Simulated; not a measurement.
Gradients around a point defect in MgO with Ca replacing Mg

Defect: Ca replacing Mg, neutral cell, 54 atoms; a supercell of MgO (rock salt type, Fm-3m) built from a refined structure from the COD (the entry's cell lengths or inner coordinates differ somewhat from later room-temperature determinations), with all atoms left at the host's positions.

```cif
data_CaMg26O27
_symmetry_space_group_name_H-M 'Fm-3m'
_symmetry_Int_Tables_number 225
_cell_length_a 12.6510
_cell_length_b 12.6510
_cell_length_c 12.6510
_cell_angle_alpha 90.000
_cell_angle_beta 90.000
_cell_angle_gamma 90.000
loop_
_atom_site_label
_atom_site_type_symbol
_atom_site_symmetry_multiplicity
_atom_site_Wyckoff_symbol
_atom_site_fract_x
_atom_site_fract_y
_atom_site_fract_z
Ca Ca 4 a 0.0000 0.0000 0.0000
Mg2 Mg 48 h 0.1667 0.1667 0.0000
Mg5 Mg 32 f 0.3333 0.1667 0.1667
Mg15 Mg 24 e 0.5000 0.5000 0.3333
O28 O 32 f 0.1667 0.1667 0.1667
O30 O 24 e 0.5000 0.5000 0.1667
O32 O 48 i 0.5000 0.3333 0.3333
O41 O 4 b 0.5000 0.5000 0.5000
```

One atom of each set is listed; the run and its k-mesh use a cell of 54 atoms with edges of 8.95, 8.95, 8.95 Å.

Method: Kohn–Sham DFT, PBE, plane waves and PAW, scalar-relativistic, 420 eV cutoff, Γ-centred 3×3×3 k-points, Fermi–Dirac smearing 0.01 eV.

V_zz is the principal component of the electric field gradient with the largest magnitude, η = (V_xx − V_yy)/V_zz and C_Q = eQV_zz/h.

Moments used: Q(43Ca) = -40.80 mb; Q(17O) = -25.58 mb; Q(25Mg) = 199.4 mb.

Q: List the sites by distance from the defect with their parameters.

A: The run is not spin-polarised.

```csv
site,atoms alike,distance (Å),to the next image (Å),V_zz (10²¹ V/m²),η,C_Q (MHz)
Ca,1,0.00,8.95,0.00,–,0
O30,6,2.11,7.60,-2.82,0.00,1.74
Mg2,12,2.98,5.96,-0.031,0.25,-0.152
O28,8,3.65,6.33,0.088,0.00,-0.054
Mg15,6,4.22,6.67,-0.15,0.00,-0.715
O32,12,4.71,4.71,-0.047,0.56,0.029
Mg5,8,5.16,5.16,<0.005,–,≈0
O41,1,6.33,6.33,0.00,–,0
```

In the pure host every site is cubic and has no gradient, so all of these come from the defect and its images; values under about 0.05 can also be numerical noise.

The impurity has 6 O at 2.11 Å.

The defect repeats with the cell of 54 atoms, so it feels its images. O32, Mg5 and O41 lie about as near to a second image as to the first, so V_zz and η there (zeros too) aren't those beside a lone defect. The cell keeps the host's lattice, and with the defect in it the PBE pressure is 8 GPa. The neighbours have not yet relaxed around the defect (largest force 2.1 eV/Å), and relaxing can change the values around it severalfold.

Timing: the run behind this (54 atoms in its input) needed 95 s of wall time on one thread of Arm Neoverse V1, with a peak memory of 1.2 GiB. Command: `dft run input.yaml --threads 1 --pin off --max-ram 3072MiB --backend cpu --events-out ev --progress --plain --runs-dir out`. The machine was shared, and the program was a development build.
